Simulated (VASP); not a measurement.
# NaNiO2 under changes of volume

One of the cells (10.177 Å³/atom); the others are scaled copies at fixed shape and fractional positions:

```xyz
4
Lattice="2.6826 -1.4395 0.0000 2.6826 1.4395 0.0000 -1.9706 0.0000 5.2707" Properties=species:S:1:pos:R:3 pbc="T T T"
Ni    0.0000    0.0000    0.0000
Na    1.6973    0.0000    2.6353
O     3.4698    0.0000    1.0805
O    -0.0751    0.0000    4.1902
```

* Program: VASP 6.6.1
* Functional: PBE
* Potentials or basis: VASP PAW PBE potentials, release 64 (Ni, Na_pv, O)
* Cutoff: 520 eV
* k mesh: 11 × 11 × 5
* Occupations: fermi-dirac, width 0.05 eV
* Spin: collinear spin, ferromagnetic start
* Starting moments: [1.0, 0.0, 0.0, 0.0] μB

| volume (Å³/atom) | energy over the lowest point (meV/atom) | pressure (GPa) | largest force (eV/Å) |
| --- | --- | --- | --- |
| 9.378 | 17.51 | 10.4 | 0.523 |
| 9.578 | 6.80 | 6.5 | 0.659 |
| 9.778 | 0.62 | 3.1 | 0.783 |
| 10.177 | 0.00 | -2.7 | 0.996 |
| 10.376 | ? | ? | ? |
| 10.576 | 12.34 | -7.3 | 1.169 |

What does the run at 10.376 Å³/atom give?

Energy over the lowest point 4.72 meV/atom; pressure -5.1 GPa; largest force 1.087 eV/Å.

Worked out: A Birch-Murnaghan fit of order 3 (a polynomial in V^(-2/3)) to the other rows has its minimum at 9.99 Å³/atom with B0 = V·E''(V) = 144 GPa and B' = 4.6 at fixed shape and positions, which overstates the stiffness. It gives 4.71 meV/atom at 10.376 Å³/atom, against the run's 4.72, and -dE/dV = -5.0 GPa, against -5.1.

Energies are extrapolated to zero smearing.

Caveats: a cell with one magnetic atom can't hold antiferromagnetic order, which such compounds often take; forces of over 1 eV/Å show positions far from the minimum, so gaps and moduli don't describe the material at rest (some runs).

Time and hardware: 6 timed runs behind this (PBE equation of state; inputs of 4 atoms) needed 2 to 2.3 min of wall time each (median 2.2 min), on one MPI rank of Intel Xeon 6975P-C (Granite Rapids). Launch command: `mpirun -np 1 vasp_std > vasp.out`. The hosts were shared with other jobs, which can slow a run.
